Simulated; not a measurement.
The system is AlAs.

```
CELL_PARAMETERS angstrom
4.00239 0.00000 0.00000
-2.00120 3.46617 0.00000
0.00000 0.00000 6.57780
ATOMIC_POSITIONS crystal
As 0.66667 0.33333 0.87532
As 0.33333 0.66667 0.37532
Al 0.66667 0.33333 0.50068
Al 0.33333 0.66667 0.00068
```

Measurements of this composition are mostly on another form, of space group No. 216.

Base run:

```yaml
Program: an electronic-structure code
Functional: PBE
Potentials_or_basis: all-electron LAPW, scalar-relativistic
Cutoff: 234 eV (chosen from the basis error)
Basis_error_allowed: 0.002 eV/atom
k_mesh: 8 × 8 × 4
Occupations: fermi-dirac, width 0.05 eV
Spin: no spin polarisation
```

Its results: band gap on the k mesh 1.75 eV, indirect (least direct gap 1.79 eV); pressure 2.1 GPa; largest force 0.010 eV/Å.

Problem. The run is repeated on the same cell with these changes: functional from PBE to r2SCAN. What comes out?

Solution. Band gap on the k mesh 2.13 eV, indirect (least direct gap 2.30 eV); pressure 0.3 GPa; largest force 0.012 eV/Å.

r2SCAN gives the wider gap, since meta-GGAs in the generalised Kohn-Sham scheme recover part of the derivative discontinuity.

Wall time of the runs with 4 atoms in the input: PBE band structure, 38 s; r2SCAN band structure, 41 s. They ran on 2 threads of Arm Neoverse V1. Each time covers all that its run computed. The hosts were shared, and the program was a development build.
